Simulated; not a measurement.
Ge2Mo: the effect of functional

Ge2Mo:

```
Mo Ge
1.0
    -1.63766    1.63766    4.03787
     1.63766   -1.63766    4.03787
     1.63766    1.63766   -4.03787
Mo Ge
1 2
Direct
  0.00000 0.00000 0.00000
  0.33833 0.33833 0.00000
  0.66167 0.66167 0.00000
```

The cell comes from a database or a generator and needn't be the stable form of this composition.

The cell isn't the ideal one: volume scaled by 0.96.

Alike in all runs:

```yaml
Program: an electronic-structure code
Task: single point
Potentials_or_basis: built-in PAW
k_mesh: 11 × 11 × 11
Occupations: fermi-dirac, width 0.05 eV
Spin: no spin polarisation
```

```csv
functional,cutoff,pressure (GPa),largest force (eV/Å)
LDA,420 eV (not typed: the program's choice for these potentials),1.5,0.11
PBEsol,420 eV (not typed: the program's choice for these potentials),?,?
r2SCAN,500 eV (not typed: the program's choice for these potentials),8.1,0.14
```

Question: What does the run with functional PBEsol give?

Answer: Pressure 5.4 GPa; largest force 0.19 eV/Å.

Caveats: the PAW data sets come from PBE, with cores solved anew for the run's functional, which leaves a small shift of forces and pressure.

Wall time of the runs with 3 atoms in the input: LDA single point, 8.3 s; PBEsol single point, 8.4 s; r2SCAN single point, 13 s. They ran on one thread of Intel Xeon at 2.3 GHz. Each time covers all that its run computed. The hosts were shared, so the times are rough. The program was a development build.
